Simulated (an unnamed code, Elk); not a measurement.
Where the states of YAu lie

```
Y Au
1.0
     3.55900    0.00000    0.00000
     0.00000    3.55900    0.00000
     0.00000    0.00000    3.55900
Y Au
1 1
Cartesian
  1.7795 1.7795 1.7795
  0.0000 0.0000 0.0000
```

The cell is COD entry 1510318, as deposited and not checked against the literature; nothing was relaxed.

Spin–orbit coupling is left out, though it moves levels of the heavy atoms by tenths of an eV or more.

All numbers below come from DFT, PBE, all-electron APW+lo, Dirac cores, scalar-relativistic bands in Elk 11.2.3 with local patches.

Numerical set-up: a Γ-centred 9×9×9 k mesh, Fermi–Dirac smearing of 0.0816 eV, R·Kmax = 8 on the mean sphere radius, lmax = 10, no spin polarisation; the unnamed code's LAPW agrees with Elk's plain run of this crystal in finding no gap (where the two part, Elk's levels and gaps are left out).

States per eV and cell, averaged over 0.6 eV, from -5.5 to 3.5 eV, with energies (bin centres) from the Fermi level; empty bins are left out. The partial columns, the largest 3 alone, are parts inside the muffin-tin spheres by angular momentum, or the part between the spheres (interstitial), summed over atoms of an element.

```
E (eV)  total  Au d  interstitial   Y d
  -5.3   5.25  3.79          0.89  0.15
  -4.8   8.00  6.79          0.81  0.17
  -4.2   3.36  2.76          0.34  0.05
  -3.6   1.30  0.72          0.24  0.04
  -3.0   0.93  0.37          0.20  0.06
  -2.4   0.20  0.05          0.06  0.02
  -1.9   0.29  0.05          0.12  0.03
  -1.3   0.84  0.08          0.36  0.15
  -0.7   1.39  0.13          0.58  0.27
  -0.1   1.22  0.13          0.48  0.29
   0.5   2.18  0.20          0.83  0.80
   1.0   1.43  0.12          0.51  0.61
   1.6   2.03  0.11          0.68  1.00
   2.2   1.77  0.09          0.54  0.86
   2.8   1.36  0.08          0.40  0.62
   3.3   1.65  0.14          0.44  0.91
```

(1) Which of the resolved shells contributes most within 0.3 eV of the Fermi level?

(2) Where is the centre of the filled Au d states between -15 eV and the top of the filled states?

## Answers

(1) Y d, with 28 % of all states there; Au p follows with 16 %.

(2) -4.64 eV from the Fermi level.

Wall-clock times with 2 atoms in the input: unnamed code, 33 s on one thread (processor not recorded). Some hosts were shared with other jobs. The unnamed code was a development build.
